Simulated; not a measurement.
# HfPbO3 (Pm-3m): notebook, part 2 of 2

## Step 4: Relaxation of cell and atoms, PBEsol, target pressure 5 GPa, at which the enthalpy is minimised

The input, input.yaml:

```yaml
crystal:
  lattice:
    - [4.155481, 0.0, 0.0]
    - [0.0, 4.155481, 0.0]
    - [0.0, 0.0, 4.155481]
  atoms:
    - { symbol: Pb, position: [0.0, 0.0, 0.0] }
    - { symbol: Hf, position: [0.5, 0.5, 0.5] }
    - { symbol: O, position: [0.5, 0.5, 0.0] }
    - { symbol: O, position: [0.5, 0.0, 0.5] }
    - { symbol: O, position: [0.0, 0.5, 0.5] }
hamiltonian:
  xc: pbesol
  pseudopotentials: { kind: paw }
kpoints:
  mp_grid: { grid: [7, 7, 7] }
scf:
  occupations: { method: fermi_dirac, width: 0.05 }
output:
  forces: true
  stress: true
  eigenvalues: true
relax:
  f_tol: 0.01
  max_steps: 40
  cell: { stress_tol: 0.05, p_target: 5.0 }
```

Potentials or basis: built-in PAW.

Command:

```bash
> dft run input.yaml --threads 2 --pin off --max-ram 5632MiB --backend cpu --events-out ev --progress --plain --runs-dir out
```

The log of the run:

```text
Warning: RAYON_NUM_THREADS=2 ignored (pool sized by the plan → 2); use --threads N
Engine: dft, aarch64-unknown-linux-gnu
Pseudopotentials: kind: paw
Pseudopotential: Pb, paw, valence charge 14, recommended cutoff 420 eV (normal), Pb.paw
Pseudopotential: Hf, paw, valence charge 26, recommended cutoff 420 eV (normal), Hf.paw
Pseudopotential: O, paw, valence charge 6, recommended cutoff 420 eV (normal), O.paw
Functional definition: PBEsol
  exchange = pbesol_x
  correlation = pbesol_c
Crystal: 5 atoms, lattice volume = 71.757 Å³
Basis set: ecut = 420 eV, 1365 PW (Γ), exchange–correlation on 60×60×60 points (8 copies of the dense FFT grid, shifted against one another)
Bands: 35, of which v1, the nominal top of the filled ones, is band 29 counted from 1 (28 counted from 0)
[... 143 lines left out ...]
  k-point 2: bands = ["-47.5624", "-16.5735", "-16.4594", "-16.4594", "-5.0205", "-4.4297", "-4.1642", "-3.6067", "-3.6067", "-3.5893", "-3.5648", "-3.3781", "2.5859", "2.5859", "2.6238", "2.6313", "2.6401", "2.6401", "2.6411", "5.2234", "8.7083", "9.1916", "9.1916", "10.4015", "10.4015", "10.7120", "11.0705", "11.5349", "11.5349", "15.9430", "16.2240", "17.2674", "17.2674", "18.7512", "18.7512"]
  k-point 19: bands = ["-47.5607", "-16.6197", "-16.6194", "-16.6194", "-4.0789", "-4.0490", "-4.0490", "-3.5585", "-3.5585", "-3.0729", "-3.0521", "-3.0521", "2.6324", "2.6544", "2.6544", "2.6549", "2.7238", "2.7283", "2.7283", "5.6087", "7.1795", "7.1795", "7.5431", "7.8440", "8.0236", "8.0236", "11.7841", "11.7841", "11.8092", "17.3403", "17.8167", "17.8167", "20.0275", "20.0712", "20.0712"]
--- Relaxed structure (5 steps of the walk, 5 accepted, 2 SCFs on fresh bases) ---
  F+E_penalty+E_count = -29040.43896524 eV   max|allowed force component| = 1.081e-29 eV/Å   (the final SCF, on the basis selected at the relaxed cell)
  cell:  # Å, volume = 68.0306 Å³
    - [4.082267807993704, -1.1234591342258875e-33, -1.4123486258839729e-33]
    - [-1.1234591342258875e-33, 4.082267807993704, 0.0]
    - [3.851859888774472e-34, 0.0, 4.082267807993704]
  atoms:
    - { symbol: Pb, position: [2.471826094913781e-35, -5.067243493265242e-34, 3.2133739225576426e-34] }
    - { symbol: Hf, position: [0.5, 0.5, 0.5] }
    - { symbol: O, position: [0.5, 0.5, -2.3482347895602578e-34] }
    - { symbol: O, position: [0.5, -3.213373922556827e-34, 0.5] }
    - { symbol: O, position: [-2.385312180976606e-33, 0.5, 0.5] }
```

Run time: 13 s. Hardware: 2 threads of Arm Neoverse V2, shared host; peak memory 0.4 GiB.

Results:

```yaml
Free_energy: -29040.4390 eV
Relaxed_volume: 13.61 Å³/atom
Relaxed_cell: a = 4.082 Å, b = 4.082 Å, c = 4.082 Å, α = 90.00°, β = 90.00°, γ = 90.00°
Space_group_after_relaxing_to_0.05_Å: Pm-3m (No. 221)
Energy_change_on_relaxing_the_enthalpy_is_what_falls: +0.3 meV/atom
Ionic_steps: 7
Pressure_after_relaxing: 5.0 GPa
Band_gap_on_the_k_mesh: 2.79 eV, direct
```

The path:
| step | energy change (eV) | largest force (eV/Å) | volume (Å³) |
| --- | --- | --- | --- |
| 1 | 0.0000 | 0.0000 | 71.76 |
| 2 | 0.0857 | 0.0000 | 66.07 |
| 3 | -0.0160 | 0.0000 | 68.29 |
| 4 | -0.0119 | 0.0000 | 68.14 |
| 5 | -0.0016 | 0.0000 | 68.14 |
| 6 | 0.0012 | 0.0000 | 68.03 |
| 7 | 0.0015 | 0.0000 | 68.03 |

Final structure:
```
Pb Hf O
1.0
     4.08227    0.00000    0.00000
     0.00000    4.08227    0.00000
     0.00000    0.00000    4.08227
Pb Hf O
1 1 3
Cartesian
  0.0000 0.0000 0.0000
  2.0411 2.0411 2.0411
  2.0411 2.0411 0.0000
  2.0411 0.0000 2.0411
  0.0000 2.0411 2.0411
```

Caveat: odd divisions of the mesh miss points on the zone boundary, where band edges often lie, so the gap on the mesh can be too wide; the plane-wave basis is chosen anew once the cell has moved, so the energies of steps on either side of that aren't comparable; the pressure holds a Pulay correction of +0.6 GPa for the finite cutoff; spin-orbit coupling is left out, which as a rule narrows the gap of such compounds by several tenths of an eV; the PAW data sets come from PBE, with cores solved anew for the run's functional, which leaves a small shift of forces and pressure.

## Step 5: Relaxation of cell and atoms, PBEsol, target pressure 10 GPa, at which the enthalpy is minimised

input.yaml, as its differences from that of step 4:

```diff
@@ -25,2 +25,2 @@
   max_steps: 40
-  cell: { stress_tol: 0.05, p_target: 5.0 }
+  cell: { stress_tol: 0.05, p_target: 10.0 }
```

Potentials or basis: built-in PAW.

Command:

```bash
> dft run input.yaml --threads 2 --pin off --max-ram 5632MiB --backend cpu --events-out ev --progress --plain --runs-dir out
```

The log of the run:

```text
Warning: RAYON_NUM_THREADS=2 ignored (pool sized by the plan → 2); use --threads N
Engine: dft, aarch64-unknown-linux-gnu
Pseudopotentials: kind: paw
Pseudopotential: Pb, paw, valence charge 14, recommended cutoff 420 eV (normal), Pb.paw
Pseudopotential: Hf, paw, valence charge 26, recommended cutoff 420 eV (normal), Hf.paw
Pseudopotential: O, paw, valence charge 6, recommended cutoff 420 eV (normal), O.paw
Functional definition: PBEsol
  exchange = pbesol_x
  correlation = pbesol_c
Crystal: 5 atoms, lattice volume = 71.757 Å³
Basis set: ecut = 420 eV, 1365 PW (Γ), exchange–correlation on 60×60×60 points (8 copies of the dense FFT grid, shifted against one another)
[... 147 lines left out ...]
  atom   4  O      0.00000000     0.00000000    -0.00000000
  atom   5  O     -0.00000000     0.00000000     0.00000000
  max |Σ_I F_I| component: 9.52e-29 eV/Å
--- Stress (GPa, compression-positive) ---
        9.994869       0.000000      -0.000000
        0.000000       9.994869       0.000000
       -0.000000       0.000000       9.994869
  P = ⅓ Tr σ = 9.9949 GPa (99.949 kbar)
--- Band table (eV; the first three rows and the last of 20) ---
  k-point 0: bands = ["-47.0225", "-15.9639", "-15.9639", "-15.9639", "-5.0086", "-4.2060", "-4.2060", "-3.1341", "-3.1341", "-3.1341", "-3.0012", "-3.0012", "3.1312", "3.1312", "3.1312", "3.1883", "3.1883", "3.1883", "3.2014", "6.3082", "9.4546", "9.4546", "9.4546", "11.2234", "11.2234", "11.2234", "12.0565", "12.0565", "12.0565", "16.6469", "16.6469", "16.6469", "19.3223", "19.3223", "19.3223"]
  k-point 1: bands = ["-47.0223", "-16.0030", "-15.9627", "-15.9627", "-4.9034", "-4.1764", "-4.0960", "-3.1396", "-3.1396", "-3.1336", "-3.0341", "-2.9847", "3.1329", "3.1329", "3.1417", "3.1880", "3.1910", "3.1910", "3.2014", "6.0596", "9.4823", "9.4823", "9.6466", "11.0698", "11.0698", "11.1739", "11.5110", "12.0073", "12.0073", "16.6559", "17.0804", "17.0804", "18.1744", "19.2329", "19.2329"]
  k-point 2: bands = ["-47.0219", "-16.0887", "-15.9601", "-15.9601", "-4.7157", "-4.1026", "-3.7938", "-3.1518", "-3.1518", "-3.1325", "-3.1154", "-2.9267", "3.1363", "3.1363", "3.1718", "3.1874", "3.1975", "3.1975", "3.2014", "5.6303", "9.0916", "9.5220", "9.5220", "10.7674", "10.7674", "11.0665", "11.4822", "11.9754", "11.9754", "16.4570", "16.6766", "17.7757", "17.7757", "19.3186", "19.3186"]
  k-point 19: bands = ["-47.0199", "-16.1401", "-16.1399", "-16.1399", "-3.6758", "-3.6428", "-3.6428", "-3.0985", "-3.0985", "-2.6148", "-2.5950", "-2.5950", "3.1910", "3.2138", "3.2138", "3.2144", "3.2853", "3.2906", "3.2906", "5.9886", "7.4352", "7.4352", "7.9127", "8.1811", "8.3415", "8.3415", "12.1705", "12.1705", "12.1948", "17.8725", "18.3636", "18.3636", "20.6283", "20.6713", "20.6713"]
--- Relaxed structure (6 steps of the walk, 6 accepted, 2 SCFs on fresh bases) ---
  F+E_penalty+E_count = -29040.36364238 eV   max|allowed force component| = 6.511e-29 eV/Å   (the final SCF, on the basis selected at the relaxed cell)
  cell:  # Å, volume = 66.4158 Å³
    - [4.04970804278442, 2.311115933264683e-33, 1.2839532962581571e-33]
    - [2.311115933264683e-33, 4.04970804278442, -3.932106969790606e-34]
    - [1.4123486258839729e-33, -3.932106969790606e-34, 4.04970804278442]
  atoms:
    - { symbol: Pb, position: [3.0156278350167448e-33, -3.21337392255791e-33, -9.887304377102962e-34] }
    - { symbol: Hf, position: [0.49999999999999994, 0.49999999999999994, 0.49999999999999994] }
    - { symbol: O, position: [0.49999999999999994, 0.49999999999999994, 1.2359130471381784e-34] }
    - { symbol: O, position: [0.49999999999999994, 7.415478282825696e-34, 0.49999999999999994] }
    - { symbol: O, position: [-1.0628852205380716e-33, 0.49999999999999994, 0.49999999999999994] }
```

Wall time 15 s (2 threads of Arm Neoverse V2, shared host); peak memory 0.4 GiB.

Results:

```
Free energy                                            : -29040.3636 eV
Relaxed volume                                         : 13.28 Å³/atom
Relaxed cell                                           : a = 4.050 Å, b = 4.050 Å, c = 4.050 Å, α = 90.00°, β = 90.00°, γ = 90.00°
Space group after relaxing (to 0.05 Å)                 : Pm-3m (No. 221)
Energy change on relaxing (the enthalpy is what falls) : +15.4 meV/atom
Ionic steps                                            : 8
Pressure after relaxing                                : 10.0 GPa
Band gap on the k mesh                                 : 2.81 eV, direct
```

The path:
```csv
step,energy change (eV),largest force (eV/Å),volume (Å³)
1,0.0000,0.0000,71.76
2,0.3796,0.0000,63.17
3,0.0351,0.0000,66.92
4,0.0546,0.0000,66.56
5,0.0563,0.0000,66.53
6,0.0693,0.0000,66.53
7,0.0760,0.0000,66.42
8,0.0769,0.0000,66.42
```

Final structure:
```
Pb Hf O
1.0
     4.04971    0.00000    0.00000
     0.00000    4.04971    0.00000
     0.00000    0.00000    4.04971
Pb Hf O
1 1 3
Cartesian
  0.0000 0.0000 0.0000
  2.0249 2.0249 2.0249
  2.0249 2.0249 0.0000
  2.0249 0.0000 2.0249
  0.0000 2.0249 2.0249
```

Levels at points of the mesh, in eV from the valence-band top:
```tsv
k point	band 27	band 28	band 29	band 30	band 31	band 32
(0.00, 0.00, 0.00)	-0.23	-0.23	-0.23	4.36	4.36	4.36
```

Caveat: odd divisions of the mesh miss points on the zone boundary, where band edges often lie, so the gap on the mesh can be too wide; the plane-wave basis is chosen anew once the cell has moved, so the energies of steps on either side of that aren't comparable; the pressure holds a Pulay correction of +0.6 GPa for the finite cutoff; spin-orbit coupling is left out, which as a rule narrows the gap of such compounds by several tenths of an eV; the PAW data sets come from PBE, with cores solved anew for the run's functional, which leaves a small shift of forces and pressure. A k mesh can miss the band edges.

## Step 6: Summary

| cell | target pressure (GPa) | gap on the mesh (eV) | pressure (GPa) |
| --- | --- | --- | --- |
| relaxed | 0 | 2.71 | 0.0 |
| relaxed to 2 GPa | 2 | 2.75 | 2.0 |
| relaxed to 5 GPa | 5 | 2.79 | 5.0 |
| relaxed to 10 GPa | 10 | 2.81 | 10.0 |

Alike in all rows: task relaxation of cell and atoms; level PBEsol; potentials or basis built-in PAW; no spin polarisation; k mesh 7 × 7 × 7; cutoff (eV) 420; smearing fermi-dirac 0.05 eV.

Caveats: odd divisions of the mesh miss points on the zone boundary, where band edges often lie, so the gap on the mesh can be too wide; the plane-wave basis is chosen anew once the cell has moved, so the energies of steps on either side of that aren't comparable; spin-orbit coupling is left out, which as a rule narrows the gap of such compounds by several tenths of an eV; the PAW data sets come from PBE, with cores solved anew for the run's functional, which leaves a small shift of forces and pressure.

Total energies depend on the potentials used, so only differences within one code and one set of settings carry meaning.
